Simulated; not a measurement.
HfPt: do energies and stresses tell the same story?

Level of theory: DFT PBE, scalar-relativistic, plane waves, PAW.

Settings: cutoff 420 eV, Γ-centred mesh 12×12×12 on the computed 2-atom cell, Gaussian smearing of 0.10 eV; no spin polarisation.

Relaxed cell: Pm-3m, a = 3.335 Å, b = 3.335 Å, c = 3.335 Å, α = 90.00°, β = 90.00°, γ = 90.00°, 2 atoms in the primitive cell. Whether it is the stable form of this composition wasn't checked.

Energies at zero smearing and pressures from the stress tensor, at volumes with shape and atoms relaxed:
```csv
V (Å³/atom),E − E(first) (meV/atom),P (GPa)
16.316,0.00,30.03
16.872,-87.60,20.59
17.428,-144.87,12.57
17.984,-176.42,5.78
18.540,-186.15,0.00
19.097,-177.31,-4.92
19.653,-152.68,-9.09
20.394,-99.41,-13.70
```

**Question.** Check P = −dE/dV between neighbouring volumes, and get the bulk modulus from the pressures alone.

**Answer.** With 1 eV/Å³ = 160.2 GPa:
| middle V (Å³/atom) | −ΔE/ΔV (GPa) | mean P (GPa) |
| --- | --- | --- |
| 16.594 | 25.232 | 25.306 |
| 17.150 | 16.497 | 16.580 |
| 17.706 | 9.089 | 9.176 |
| 18.262 | 2.803 | 2.889 |
| 18.819 | -2.549 | -2.459 |
| 19.375 | -7.094 | -7.005 |
| 20.024 | -11.508 | -11.396 |

The two differ by 0.11 GPa at most. The mean of two end pressures misses the average over a step by about ΔV² P″/12, up to 0.13 GPa here; with that taken off 0.06 GPa remains. The stress is the derivative of the free energy, not of the energy at zero smearing, and with free energies 0.00 GPa remains. Around V = 18.540 Å³/atom, the two neighbours give B = −V ΔP/ΔV = 18.540 × 10.69 / 1.112 = 178.2 GPa, against B0 = 177.7 GPa from the Birch–Murnaghan fit of the energies.

Spin–orbit coupling is left out, which can shift energies with elements as heavy as these.

Wall time of the runs with 2 atoms in the input, where recorded: PBE single point (8 runs), 3.9 to 17 s each on one thread (processor not recorded); PBE cell relaxation, 9.7 s on 2 threads of Arm Neoverse V1. The times give a sense of scale, and aren't a controlled comparison. Some hosts were shared, and the program was a development build.
